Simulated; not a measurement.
# ThAs₂

```
Th As
1.0
     4.08600    0.00000    0.00000
     0.00000    4.08600    0.00000
     0.00000    0.00000    8.57500
Th As
2 4
Direct
  0.50000 0.00000 0.28000
  0.00000 0.50000 0.72000
  0.00000 0.00000 0.00000
  0.50000 0.50000 0.00000
  0.50000 0.00000 0.64000
  0.00000 0.50000 0.36000
```

Atom numbers follow the list: Th1, Th2, As3, As4, As5, As6.

Conventional cell: a = 4.086 Å, b = 4.086 Å, c = 8.575 Å, α = 90.00°, β = 90.00°, γ = 90.00°. Th (atom 1) has 9 As at 2.97 to 3.15 Å as nearest neighbours. As (atom 3) has 4 As at 2.89 Å and 4 Th at 3.15 Å as nearest neighbours. As (atom 5) is surrounded by 5 Th at 2.97 to 3.09 Å.

The cell is COD entry 9008345, as deposited and not checked against the literature; nothing was relaxed.

No spin–orbit coupling, which matters for the heavy atoms here.

All numbers are computed: DFT, PBE, all-electron LAPW, scalar-relativistic; DFT, PBE, PAW with the program's default frozen-core files, scalar-relativistic.

For LAPW: a Γ-centred 8×8×4 k mesh, Fermi–Dirac smearing of 0.08 eV, basis error target 0.5 meV/atom, no spin polarisation. PAW takes a cutoff of 420 eV at this cell. The runs share mesh, smearing and spin set-up. Values come from LAPW unless marked.

* Pressure at this cell: 1.71 GPa
* Bader charges (from the PAW run): Th1 +1.81, As3 -0.57, As5 -1.24 e
* Band gap: none: bands cross the Fermi level, a metal
* Largest force: 0.139 eV/Å on As5
* Volume per atom: 23.86 Å³

Question: Löwdin charges (with 0.12 e of the cell spilling out of the atomic basis, so their sizes and signs hang on that basis): what does the calculation give?

Answer: Th1 0.26, As3 0.00, As5 -0.20 e.

Question: Density of states at the Fermi level (0.2 eV bin): what does the calculation give?

Answer: 2.09 states/eV per cell.

Question: Predict this quantity. Stress xx, yy, zz (compression positive).

Answer: 2.38, 2.38, 0.36 GPa.

Cost: of two timed runs behind this (inputs of 6 atoms), the shorter took 24 s of wall time and the longer 55 s, on 2 threads (processor not recorded). The program was a development build.
